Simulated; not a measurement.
Input and command of a calculation (plane waves; scalar-relativistic PAW potentials unless the input names others):

```yaml
crystal:
  lattice:
    - [7.2064405278, 0.0, 0.0]
    - [0.0, 7.2064405278, 0.0]
    - [0.0, 0.0, 3.3241122773]
  atoms:
    - { symbol: Sc, position: [0.1700857773, 0.6700857773, 0.5] }
    - { symbol: Sc, position: [0.3299142227, 0.1700857773, 0.5] }
    - { symbol: Sc, position: [0.6700857773, 0.8299142227, 0.5] }
    - { symbol: Sc, position: [0.8299142227, 0.3299142227, 0.5] }
    - { symbol: In, position: [0.0, 0.0, 0.0] }
    - { symbol: In, position: [0.5, 0.5, 0.0] }
    - { symbol: Ni, position: [0.3768845724, 0.8768845724, 0.0] }
    - { symbol: Ni, position: [0.1231154276, 0.3768845724, 0.0] }
    - { symbol: Ni, position: [0.8768845724, 0.6231154276, 0.0] }
    - { symbol: Ni, position: [0.6231154276, 0.1231154276, 0.0] }
basis:
  ecutwfc: 420
kpoints:
  mp_grid: { grid: [1, 1, 1] }
hamiltonian:
  xc: pbe
scf:
  occupations: { method: gaussian, width: 0.1 }
  max_iter: 100
output:
  forces: true
  eigenvalues: true
  stress: true
```

```bash
dft run input.yaml --threads 1 --pin off --max-ram 2560MiB --backend cpu --events-out ev --progress --plain --runs-dir out
```

Abridged log:
```
Basis set: ecut = 420 eV, 3403 PW (Γ), exchange–correlation on 100×100×48 points (8 copies of the dense FFT grid, shifted against one another)
Bands: 86, of which v1, the nominal top of the filled ones, is band 71 counted from 1 (70 counted from 0)
Symmetry: 16 space group operations
k-points: 1
SCF iter   1: F=—  HF=-43114.009283 eV  |F-HF|=—  |Δ(HF+E_count)|=         —  Δρ=3.92e-2  dr2=2.45e0  ethr=1.77e-3  ⟨swp⟩=5.0  Hψ=291  notcnv=0
SCF iter   2: F=—  HF=-43113.815005 eV  |F-HF|=—  |Δ(HF+E_count)|=   1.94e-1  Δρ=1.57e-2  dr2=4.66e-1  ethr=1.73e-3  ⟨swp⟩=2.0  Hψ=107  notcnv=0  defer=7
SCF iter   3: F=—  HF=-43113.753112 eV  |F-HF|=—  |Δ(HF+E_count)|=   6.19e-2  Δρ=7.20e-3  dr2=7.26e-2  ethr=3.28e-4  ⟨swp⟩=2.0  Hψ=115  notcnv=0  defer=7
SCF iter   4: F=—  HF=-43113.743935 eV  |F-HF|=—  |Δ(HF+E_count)|=   9.18e-3  Δρ=2.55e-3  dr2=9.53e-3  ethr=5.11e-5  ⟨swp⟩=2.0  Hψ=110  notcnv=0  defer=7
SCF iter   5: F=—  HF=-43113.743054 eV  |F-HF|=—  |Δ(HF+E_count)|=   8.81e-4  Δρ=2.85e-4  dr2=2.08e-4  ethr=6.71e-6  ⟨swp⟩=1.0  Hψ=95  notcnv=0  defer=3
automatic band count: iteration 5 solves 82 bands in place of 86: the levels show a gap, and the empty bands left out lie too high to hold charge; the band table lists the bands solved (type scf.n_extra_bands for more)
SCF iter   6: F=—  HF=-43113.743036 eV  |F-HF|=—  |Δ(HF+E_count)|=   1.79e-5  Δρ=2.12e-4  dr2=6.36e-5  ethr=1.47e-7  ⟨swp⟩=2.0  Hψ=149  notcnv=0  defer=3
SCF iter   7: F=—  HF=-43113.743098 eV  |F-HF|=—  |Δ(HF+E_count)|=   6.19e-5  Δρ=4.40e-5  dr2=3.04e-6  ethr=4.48e-8  ⟨swp⟩=2.0  Hψ=93  notcnv=0  defer=3
SCF iter   8: F=—  HF=-43113.743098 eV  |F-HF|=—  |Δ(HF+E_count)|=   2.78e-7  Δρ=2.00e-5  dr2=5.92e-7  ethr=2.14e-9  ⟨swp⟩=3.0  Hψ=156  notcnv=0  defer=3
SCF iter   9: F=-43113.743098 eV  HF=-43113.743098 eV  |F-HF|=3.23e-9  |Δ(HF+E_count)|=   5.02e-8  Δρ=2.02e-6  dr2=5.70e-9  ethr=7.04e-11  ⟨swp⟩=8.0  Hψ=367  notcnv=0
SCF 1 converged in 9 iterations: F = -43113.743098 eV  dr2 = 5.70e-9
SCF converged after 9 iterations
Free energy (F): -43113.743098 eV
Harris-Foulkes:  -43113.743098 eV  (|F-HF|=3.23e-9)
Internal energy: -43113.743098 eV  (E = F + TS)
E sigma→0 (E₀):  -43113.743098 eV
Fermi energy:    13.407340 eV
--- Forces (eV/Å), atoms counted from 1 ---
  atom   1  Sc    -0.99253092    -0.99253092     0.00000000
  atom   2  Sc     0.99253092    -0.99253092     0.00000000
  atom   3  Sc    -0.99253092     0.99253092     0.00000000
  atom   4  Sc     0.99253092     0.99253092     0.00000000
  atom   5  In     0.00000000     0.00000000     0.00000000
  atom   6  In     0.00000000     0.00000000     0.00000000
  atom   7  Ni     0.52677756     0.52677756     0.00000000
  atom   8  Ni    -0.52677756     0.52677756     0.00000000
  atom   9  Ni     0.52677756    -0.52677756     0.00000000
  atom  10  Ni    -0.52677756    -0.52677756     0.00000000
--- Stress (GPa, compression-positive) ---
        9.069989       0.000000       0.000000
        0.000000       9.069989       0.000000
        0.000000       0.000000     -30.529123
  P = ⅓ Tr σ = -4.1297 GPa (-41.297 kbar)
```

Q: Find the fault.

A: The fault is one k-point for a small cell (kpoints.mp_grid.grid: [6, 6, 12] → [1, 1, 1], the first being the value of the sound run). Setting it back cures it. The run converged all the same, with an energy at zero smearing 1.1 eV/atom below the reference's, pressure -4.13 GPa, largest force 1.404 eV/Å, gap on the mesh 1.12 eV, so convergence alone doesn't show that an input is right. A reference run on usual settings, whose relaxation ended at this geometry, converged, and the end of its own relaxation has pressure 0.00 GPa, largest force 0.000 eV/Å, no gap on the mesh.

It took 1.2 s on 1 thread of Intel(R) Xeon(R) 6975P-C (Granite Rapids), with other jobs on the host, peak memory 0.41 GiB.